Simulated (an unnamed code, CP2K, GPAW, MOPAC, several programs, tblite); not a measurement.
Many methods on one cell: SnS2 (P6_3mc)

SnS2 (P6_3mc) from a database structure, relaxed with r2SCAN+rVV10 in the unnamed code, was computed with several methods. It is hexagonal, P6_3mc (No. 186); conventional cell a = 3.661 Å, c = 11.940 Å, 23.10 Å³ an atom. Around Sn lie 6 S at 2.57 Å; around S lie 3 Sn at 2.57 Å. (Simulation; spin polarisation is off.)

```yaml
crystal:
  lattice:
    - [3.66087, 0.00000, 0.00000]
    - [-1.83043, 3.17041, 0.00000]
    - [0.00000, 0.00000, 11.93995]
  atoms:
    - { symbol: Sn, position: [0.33333, 0.66667, 0.62504] }
    - { symbol: Sn, position: [0.66667, 0.33333, 0.12504] }
    - { symbol: S, position: [0.66667, 0.33333, 0.74761] }
    - { symbol: S, position: [0.33333, 0.66667, 0.24761] }
    - { symbol: S, position: [0.00000, 0.00000, 0.00236] }
    - { symbol: S, position: [0.00000, 0.00000, 0.50236] }
```

Gaps and times are for a single point on this cell; volume and bulk modulus come from each method's own relaxation or energy curve at fixed shape, which is too stiff where a cell has free coordinates or axes. Times are rough, from shared hosts (Arm Neoverse V2), and each method has its own mesh and cell size. A double dagger marks a value from a curve with shape and coordinates held. A star marks a curve whose lowest point is an end point. PM6 (MOPAC), PM7 (MOPAC), GFN1-xTB (tblite), GFN2-xTB (tblite) treat a cluster of cells at its zone centre, which samples few k points: where these miss a band edge, the gap comes out too large for that reason alone. Gaps from k meshes are read at a limited set of points (mesh, symmetry points, PBE's band edges), so each method's own least gap may be somewhat smaller. xTB and the PM methods were fitted mostly to molecules, and can miss a solid's gap by electronvolts. Minimal bases can be far off for gaps. Curves at held shape can't give the bulk modulus of a layered or molecular crystal, so none is listed. GLLB-SC's gap includes the derivative discontinuity. d marks a direct gap, i an indirect one (no mark: not told apart), a dash a value that wasn't computed or didn't pass its checks.

| method | kind | gap (eV) | own volume (Å³/atom) | bulk modulus (GPa) | atoms computed | processor time |
| --- | --- | --- | --- | --- | --- | --- |
| GFN1-xTB (tblite) | tight binding | 1.56 | 20.88*‡ | – | 54 | – |
| light PBE (260 eV and a coarse mesh) | light plane-wave | 1.27 i | – | – | 6 | 3.6 s |
| PM7 (MOPAC) | semi-empirical | 6.66 | – | – | 54 | – |
| GFN2-xTB (tblite) | tight binding | 0.98 | 23.46‡ | – | 54 | – |
| PBE/SZV (CP2K) | small basis | 1.64 i | 24.80‡ | – | 6 | – |
| PM6 (MOPAC) | semi-empirical | 6.11 | – | – | 54 | – |
| PBE | semilocal | 1.28 i | – | – | 6 | 17 s |
| PBE/DZVP (CP2K) | small basis | 1.18 i | 24.54‡ | – | 6 | – |
| r2SCAN | semilocal | 1.59 i | – | – | 6 | 31 s |
| GLLB-SC (GPAW) | model potential | 2.47 | – | – | 6 | – |

Against r2SCAN (1.59 eV) and with closed or daggered gaps left aside, the nearest gap at the points sampled is that of GFN1-xTB (tblite) (-0.03 eV) and the farthest that of PM7 (MOPAC) (+5.07 eV). r2SCAN is only a yardstick of convenience: semilocal gaps usually lie below measured ones, which GLLB-SC and hybrids aim to mend.

No spin-orbit coupling is included; it can move band edges with weight on the heavy atoms by tenths of an eV.
